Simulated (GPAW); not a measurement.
# TiRu (Pm-3m) in GPAW: convergence with density grid spacing (A)

Aim: find how far density grid spacing (A) must go before the results for TiRu settle, at PBE. This setting moves, with any that are tied to it; all else stays.

All numbers are computed with GPAW 26.7.0; they aren't measurements. Logs are shortened: lines on timing, memory, paths and dates and some standing lists are left out, and cuts for length are marked. The log counts tension as positive stress, the text compression.

### 1 Starting point

It takes space group Pm-3m (No. 221, cubic). Conventional cell: a = 3.067 Å, b = 3.067 Å, c = 3.067 Å, α = 90.00°, β = 90.00°, γ = 90.00°. Ru (site symmetry m-3m) has 8 Ti at 2.66 Å as nearest neighbours. Ti (site symmetry m-3m) has 8 Ru at 2.66 Å as nearest neighbours.

### 2 With density grid spacing (A) 0.24

run.py

```python
from ase.dft.bandgap import bandgap
from ase.io import read, write
from ase.units import GPa
from gpaw import GPAW, PW

atoms = read('TiRu.xyz')

calc = GPAW(mode=PW(600),
            h=0.24,
            xc='PBE',
            kpts={'size': (9, 9, 9), 'gamma': True},
            occupations={'name': 'fermi-dirac', 'width': 0.05},
            nbands=27,
            convergence={'density': 1e-05, 'energy': 1e-05},
            maxiter=100,
            txt='gpaw.txt')
atoms.calc = calc
energy = atoms.get_potential_energy()
forces = atoms.get_forces()
stress = atoms.get_stress()
calc.write('gs.gpw')
write('result.traj', atoms)
print(f'Energy: {energy:.6f} eV')
print('Forces (eV/A):')
print(forces.round(4))
print('Stress (GPa):', (stress / GPa).round(3))
print('Fermi level:', round(calc.get_fermi_level(), 4), 'eV')
print(f'Gap: {bandgap(calc)[0]:.4f} eV, direct: {bandgap(calc, direct=True)[0]:.4f} eV')
```

TiRu.xyz

```xyz
2
Lattice="3.0670000000 0.0000000000 0.0000000000 0.0000000000 3.0670000000 0.0000000000 0.0000000000 0.0000000000 3.0670000000" Properties=species:S:1:pos:R:3 pbc="T T T"
Ru     0.0000000000      0.0000000000      0.0000000000
Ti     1.5335000000      1.5335000000      1.5335000000
```

Potentials or basis: GPAW PAW data sets (gpaw-data 1.2.1), pw.

Command:

```sh
$ OMP_NUM_THREADS=1 python run.py
```

It took 11 s on 1 thread of Arm Neoverse V2, shared host; peak memory 0.15 GiB.

Results:

* Free energy: -17.5986 eV
* Pressure: 3.0 GPa
* Band gap on the k mesh: none (metal or under the smearing width)

### 3 With density grid spacing (A) 0.2

Changes to run.py since step 2:

```diff
@@ -8,3 +8,3 @@
 calc = GPAW(mode=PW(600),
-            h=0.24,
+            h=0.2,
             xc='PBE',
```

TiRu.xyz is that of step 2.

Potentials or basis: GPAW PAW data sets (gpaw-data 1.2.1), pw.

Command:

```sh
$ OMP_NUM_THREADS=1 python run.py
```

Run time: 12 s. Hardware: 1 thread of Arm Neoverse V2, shared host; peak memory 0.15 GiB.

What came out:

```yaml
Free_energy: -17.5993 eV
Pressure: 3.1 GPa
Band_gap_on_the_k_mesh: none (metal or under the smearing width)
```

### 4 With density grid spacing (A) 0.17

Changes to run.py since step 3:

```diff
@@ -8,3 +8,3 @@
 calc = GPAW(mode=PW(600),
-            h=0.2,
+            h=0.17,
             xc='PBE',
```

TiRu.xyz is that of step 3.

Command:

```sh
$ OMP_NUM_THREADS=1 python run.py
```

It took 15 s on 1 thread of Arm Neoverse V2, shared host; peak memory 0.16 GiB.

What came out:

```yaml
Free_energy: -17.5997 eV
Pressure: 3.1 GPa
Band_gap_on_the_k_mesh: none (metal or under the smearing width)
```

### 5 With density grid spacing (A) 0.15

Changes to run.py since step 4:

```diff
@@ -8,3 +8,3 @@
 calc = GPAW(mode=PW(600),
-            h=0.17,
+            h=0.15,
             xc='PBE',
```

TiRu.xyz is that of step 4.

Command:

```sh
$ OMP_NUM_THREADS=1 python run.py
```

Run time: 22 s. Hardware: 1 thread of Arm Neoverse V2, shared host; peak memory 0.17 GiB.

Results (log left out):

| Property | Result |
| --- | --- |
| Free energy | -17.5997 eV |
| Pressure | 3.1 GPa |
| Band gap on the k mesh | none (metal or under the smearing width) |

### 6 With density grid spacing (A) 0.13

Changes to run.py since step 5:

```diff
@@ -8,3 +8,3 @@
 calc = GPAW(mode=PW(600),
-            h=0.15,
+            h=0.13,
             xc='PBE',
```

TiRu.xyz is that of step 5.

Potentials or basis: GPAW PAW data sets (gpaw-data 1.2.1), pw.

Command:

```sh
$ OMP_NUM_THREADS=1 python run.py
```

Wall time 25 s (1 thread of Arm Neoverse V2, shared host); peak memory 0.18 GiB.

The run converged. Its results:

| Item | Value |
| --- | --- |
| Free energy | -17.5998 eV |
| Pressure | 3.1 GPa |
| Band gap on the k mesh | none (metal or under the smearing width) |

### 7 With density grid spacing (A) 0.11

Changes to run.py since step 6:

```diff
@@ -8,3 +8,3 @@
 calc = GPAW(mode=PW(600),
-            h=0.13,
+            h=0.11,
             xc='PBE',
```

TiRu.xyz is that of step 6.

Command:

```sh
$ OMP_NUM_THREADS=1 python run.py
```

Wall time 37 s (1 thread of Arm Neoverse V2, shared host); peak memory 0.21 GiB.

Results (log left out):

```yaml
Free_energy: -17.5999 eV
Pressure: 3.1 GPa
Band_gap_on_the_k_mesh: none (metal or under the smearing width)
```

### 8 With density grid spacing (A) 0.09

Changes to run.py since step 7:

```diff
@@ -8,3 +8,3 @@
 calc = GPAW(mode=PW(600),
-            h=0.11,
+            h=0.09,
             xc='PBE',
```

TiRu.xyz is that of step 7.

Potentials or basis: GPAW PAW data sets (gpaw-data 1.2.1), pw.

Command:

```sh
$ OMP_NUM_THREADS=1 python run.py
```

gpaw.txt:

```text
__  _  _
 | _ |_)|_||  |
 |__||  | ||/\| - 26.7.0

Input parameters:
  mode=PW(ecut=600.0),
  convergence={'density': 1e-05, 'energy': 1e-05},
  h=0.09,
  kpts=MonkhorstPack(size=(9, 9, 9), gamma=True),
  maxiter=100,
  nbands=27,
  occupations=Occupations(name='fermi-dirac', width=0.05),
  xc=XC(name='PBE')

Diagonalizing LCAO Hamiltonian
Converting LCAO to pw mode
   .-------.
  /|       |
 * |       |
 | |  Ti   |
 | .-------.
 |/       /
 Ru------*

Atoms  # Å, Bohr magnetons
|   | symbol |        x |        y |        z |    initial magnetic moments |
|---|--------|----------|----------|----------|-----------------------------|
| 0 |     Ru | 0.000000 | 0.000000 | 0.000000 | ( 0.0000,  0.0000,  0.0000) |
| 1 |     Ti | 1.533500 | 1.533500 | 1.533500 | ( 0.0000,  0.0000,  0.0000) |

Unit cell  # Å
| periodic |        x |        y |        z |  lengths |    angles |
|----------|----------|----------|----------|----------|-----------|
|      yes | 3.067000 | 0.000000 | 0.000000 | 3.067000 | 90.000000 |
|      yes | 0.000000 | 3.067000 | 0.000000 | 3.067000 | 90.000000 |
|      yes | 0.000000 | 0.000000 | 3.067000 | 3.067000 | 90.000000 |

Number of symmetries: 48
Symmetry operations  # r_c * U_cc + t_c -> r_c
|    | kind |            matrix            |
|----|------|------------------------------|
|  0 |  E   |  1, 0, 0,  0, 1, 0,  0, 0, 1 |
|  1 |  σ   |  1, 0, 0,  0, 1, 0,  0, 0,-1 |
|  2 |  σ   |  1, 0, 0,  0, 0, 1,  0, 1, 0 |
|  3 |  C4  |  1, 0, 0,  0, 0, 1,  0,-1, 0 |
|  4 |  C4  |  1, 0, 0,  0, 0,-1,  0, 1, 0 |
|  5 |  σ   |  1, 0, 0,  0, 0,-1,  0,-1, 0 |
|  6 |  σ   |  1, 0, 0,  0,-1, 0,  0, 0, 1 |
|  7 |  C2  |  1, 0, 0,  0,-1, 0,  0, 0,-1 |
|  8 |  σ   |  0, 1, 0,  1, 0, 0,  0, 0, 1 |
|  9 |  C2  |  0, 1, 0,  1, 0, 0,  0, 0,-1 |
| 10 |  C3  |  0, 1, 0,  0, 0, 1,  1, 0, 0 |
| 11 |  S6  |  0, 1, 0,  0, 0, 1, -1, 0, 0 |
| 12 |  S6  |  0, 1, 0,  0, 0,-1,  1, 0, 0 |
| 13 |  C3  |  0, 1, 0,  0, 0,-1, -1, 0, 0 |
| 14 |  C4  |  0, 1, 0, -1, 0, 0,  0, 0, 1 |
| 15 |  S4  |  0, 1, 0, -1, 0, 0,  0, 0,-1 |
| 16 |  C3  |  0, 0, 1,  1, 0, 0,  0, 1, 0 |
| 17 |  S6  |  0, 0, 1,  1, 0, 0,  0,-1, 0 |
| 18 |  σ   |  0, 0, 1,  0, 1, 0,  1, 0, 0 |
| 19 |  C4  |  0, 0, 1,  0, 1, 0, -1, 0, 0 |
| 20 |  C2  |  0, 0, 1,  0,-1, 0,  1, 0, 0 |
| 21 |  S4  |  0, 0, 1,  0,-1, 0, -1, 0, 0 |
| 22 |  S6  |  0, 0, 1, -1, 0, 0,  0, 1, 0 |
| 23 |  C3  |  0, 0, 1, -1, 0, 0,  0,-1, 0 |
| 24 |  S6  |  0, 0,-1,  1, 0, 0,  0, 1, 0 |
| 25 |  C3  |  0, 0,-1,  1, 0, 0,  0,-1, 0 |
| 26 |  C4  |  0, 0,-1,  0, 1, 0,  1, 0, 0 |
| 27 |  σ   |  0, 0,-1,  0, 1, 0, -1, 0, 0 |
| 28 |  S4  |  0, 0,-1,  0,-1, 0,  1, 0, 0 |
| 29 |  C2  |  0, 0,-1,  0,-1, 0, -1, 0, 0 |
| 30 |  C3  |  0, 0,-1, -1, 0, 0,  0, 1, 0 |
| 31 |  S6  |  0, 0,-1, -1, 0, 0,  0,-1, 0 |
| 32 |  C4  |  0,-1, 0,  1, 0, 0,  0, 0, 1 |
| 33 |  S4  |  0,-1, 0,  1, 0, 0,  0, 0,-1 |
| 34 |  S6  |  0,-1, 0,  0, 0, 1,  1, 0, 0 |
| 35 |  C3  |  0,-1, 0,  0, 0, 1, -1, 0, 0 |
| 36 |  C3  |  0,-1, 0,  0, 0,-1,  1, 0, 0 |
| 37 |  S6  |  0,-1, 0,  0, 0,-1, -1, 0, 0 |
| 38 |  σ   |  0,-1, 0, -1, 0, 0,  0, 0, 1 |
| 39 |  C2  |  0,-1, 0, -1, 0, 0,  0, 0,-1 |
| 40 |  σ   | -1, 0, 0,  0, 1, 0,  0, 0, 1 |
| 41 |  C2  | -1, 0, 0,  0, 1, 0,  0, 0,-1 |
| 42 |  C2  | -1, 0, 0,  0, 0, 1,  0, 1, 0 |
| 43 |  S4  | -1, 0, 0,  0, 0, 1,  0,-1, 0 |
| 44 |  S4  | -1, 0, 0,  0, 0,-1,  0, 1, 0 |
| 45 |  C2  | -1, 0, 0,  0, 0,-1,  0,-1, 0 |
| 46 |  C2  | -1, 0, 0,  0,-1, 0,  0, 0, 1 |
| 47 |  i   | -1, 0, 0,  0,-1, 0,  0, 0,-1 |

BZ-sampling:
  Number of BZ points: 729
  Number of IBZ points: 35

  Monkhorst-Pack size: [9, 9, 9]
  Monkhorst-Pack shift: [0, 0, 0]

K-points  # in reciprocal-cell coordinates
|     |                                coordinates |     weight |
|-----|--------------------------------------------|------------|
|   0 | (  0.00000000,   0.00000000,   0.00000000) | 0.00137174 |
|   1 | (  0.11111111,   0.00000000,   0.00000000) | 0.00823045 |
|   2 | (  0.11111111,   0.11111111,   0.00000000) | 0.01646091 |
|   3 | (  0.11111111,   0.11111111,   0.11111111) | 0.01097394 |
|   4 | (  0.22222222,   0.00000000,   0.00000000) | 0.00823045 |
|   5 | (  0.22222222,   0.11111111,   0.00000000) | 0.03292181 |
|   6 | (  0.22222222,   0.11111111,   0.11111111) | 0.03292181 |
|   7 | (  0.22222222,   0.22222222,   0.00000000) | 0.01646091 |
|   8 | (  0.22222222,   0.22222222,   0.11111111) | 0.03292181 |
|   9 | (  0.22222222,   0.22222222,   0.22222222) | 0.01097394 |
| ... |                                            |            |
|  34 | (  0.44444444,   0.44444444,   0.44444444) | 0.01097394 |

Plane wave coefficients: 977
Cutoff: 600.0 eV

Spin-components: 1 (collinear spins)
Bands:           27
Projectors:      12
Spin-degeneracy: 2
Datatype:        complex128

Parallelization:
  kpt:    1
  domain: 1
  band:   1

Density:
  Valence electrons: 28.0
  Components: 1
  Grid points: [35 35 35]
  Charge: 0.0  # |e|

Potential:
  Grid points: [35 35 35]

species:
  Ru:
    name:    Ruthenium
    Z:       44.0
    valence: 16
    core:    28
    charge:  0.0  # [|e|]
    compensation charges:
      type: gauss
      rc: 0.39  # [Å]
      lmax: 2
    cutoffs:
      filter: 2.16  # [Å]
      core: 1.30  # [Å]
    projectors
    | kind |    occ | energy [eV] | rcut [Å] |
    |------|--------|-------------|----------|
    |   4s |  2.000 |     -76.316 |    1.281 |
    |   5s |  1.000 |      -4.236 |    1.281 |
    |   4p |  6.000 |     -46.423 |    1.286 |
    |   5p |  0.000 |      -0.913 |    1.286 |
    |   4d |  7.000 |      -5.203 |    1.254 |
    |    d |        |      22.008 |    1.254 |

    Using partial waves for Ru as LCAO basis

  Ti:
    name:    Titanium
    Z:       22.0
    valence: 12
    core:    10
    charge:  0.0  # [|e|]
    compensation charges:
      type: gauss
      rc: 0.38  # [Å]
      lmax: 2
    cutoffs:
      filter: 2.23  # [Å]
      core: 1.02  # [Å]
    projectors
    | kind |    occ | energy [eV] | rcut [Å] |
    |------|--------|-------------|----------|
    |   3s |  2.000 |     -62.623 |    1.270 |
    |   4s |  2.000 |      -4.466 |    1.270 |
    |   3p |  6.000 |     -38.862 |    1.058 |
    |   4p |  0.000 |      -1.466 |    1.058 |
    |   3d |  2.000 |      -4.258 |    1.058 |
    |    d |        |      22.953 |    1.058 |

    Using partial waves for Ti as LCAO basis

Reference energy: -146469.139265  # eV

eigensolver:
  PPCG
  Converge bands: occupied
  niter=2

density mixing:
  MSR1-Mixer
  Pratt-step length: 0.05
  Maximum mixing coefficient: 0.75
  Old densities: 10
  SVD Regularization: 0.005
  Good broyden scale: 1.0
  Trust region scale: 1.0
  Backstep threshold: 4.0
  History deletion threshold: 6.0
  Fourier metric: weight=20.0, sigma=0.015

occupation numbers:
  Fermi-Dirac:
    width: 0.0500  # eV

poisson solver:
  ecut: 4800.0  # eV

xc functional:
  name: PBE with 2 nearest neighbor stencil

convergence criteria:
- Maximum integral of absolute [dens]ity change: 1e-05 electrons / valence electron
- Maximum [total energy] change in last 3 cyles: 1e-05 eV / valence electron
- Maximum integral of absolute [eigenst]ate change: 4e-08 eV^2 / valence electron
maximum number of iterations: 100

SCF iterations
|iter     | |      energy | eigst |  dens |
|---------|-|-------------|-------|-------|
|iter:   1| |  -19.159114 | +0.13 |       |
|iter:   2| |  -18.586911 | -2.42 | -1.05 |
|iter:   3| |  -17.786667 | -1.96 | -1.13 |
|iter:   4| |  -17.595967 | -2.17 | -1.44 |
|iter:   5| |  -17.597250 | -4.13 | -2.03 |
|iter:   6| |  -17.598545 | -3.68 | -2.22 |
|iter:   7| |  -17.598573 | -5.94 | -3.56 |
|iter:   8| |  -17.598572c| -6.83 | -3.77 |
|iter:   9| |  -17.598574c| -8.05c| -4.47 |
|iter:  10| |  -17.598574c| -8.97c| -5.36c|

Converged in 10 steps
Energy contributions relative to reference atoms: (reference = -146469.139265)

Energy contributions:
  Kinetic:           5.095157
  Coulomb:          -9.118814
  Zero:             -0.077142
  External:          0.000000
  Xc:              -13.496423
  Entropy:          -0.002702
  Spinorbit:         0.000000
  ----------------------------
  Free energy:     -17.599925
  Extrapolated:    -17.598574

dipole moment: (-10.700488, -10.700488, -10.700488)  # |e|*Ang

Fermi level: 11.588
Eigenvalues  # (at kpt = [0.000, 0.000, 0.000])
| band index |      eig [eV] | occ [0-2] |
|------------|---------------|-----------|
|          0 |       -61.022 |     2.000 |
|        ... |               |           |
|          6 |       -21.652 |     2.000 |
|          7 |       -21.652 |     2.000 |
|          8 |         4.454 |     2.000 |
|          9 |         6.718 |     2.000 |
|         10 |         6.718 |     2.000 |
|         11 |        10.153 |     2.000 |
[... 8 lines left out ...]
|         20 |        21.046 |     0.000 |
|         21 |        21.046 |     0.000 |
|        ... |               |           |
|         26 |        29.608 |     0.000 |

No gap
No difference between direct/indirect transitions

Forces  # eV/Ang
|        x |        y |        z |
|----------|----------|----------|
|  0.00000 |  0.00000 |  0.00000 |  # Ru   0
| -0.00000 | -0.00000 | -0.00000 |  # Ti   1

Stress tensor  # eV/Ang^3
|         x |         y |         z |
|-----------|-----------|-----------|
| -0.019278 |  0.000000 |  0.000000 |
|  0.000000 | -0.019278 |  0.000000 |
|  0.000000 |  0.000000 | -0.019278 |

# Writing to gs.gpw (mode='')
```

It took 74 s on 1 thread of Arm Neoverse V2, shared host; peak memory 0.29 GiB.

Results:

```yaml
Free_energy: -17.5999 eV
Pressure: 3.1 GPa
Band_gap_on_the_k_mesh: none (metal or under the smearing width)
```

### 9 The series at a glance

```tsv
density grid spacing (A)	energy less the tightest run, at zero smearing (meV/atom)	pressure (GPa)	SCF cycles	CPU time (s)	peak memory (GiB)
0.24	0.64	3.03	10	11	0.15
0.2	0.29	3.10	10	12	0.15
0.17	0.12	3.09	10	15	0.16
0.15	0.10	3.09	10	22	0.17
0.13	0.05	3.09	10	25	0.18
0.11	0.02	3.09	10	37	0.21
0.09	0.00	3.09	10	74	0.29
```

Against the tightest run, the energy stays within 1 meV/atom from 0.24 on; the pressure stays within 0.1 GPa from 0.24 on. The tightest run that finished is the yardstick and may itself not be fully converged.
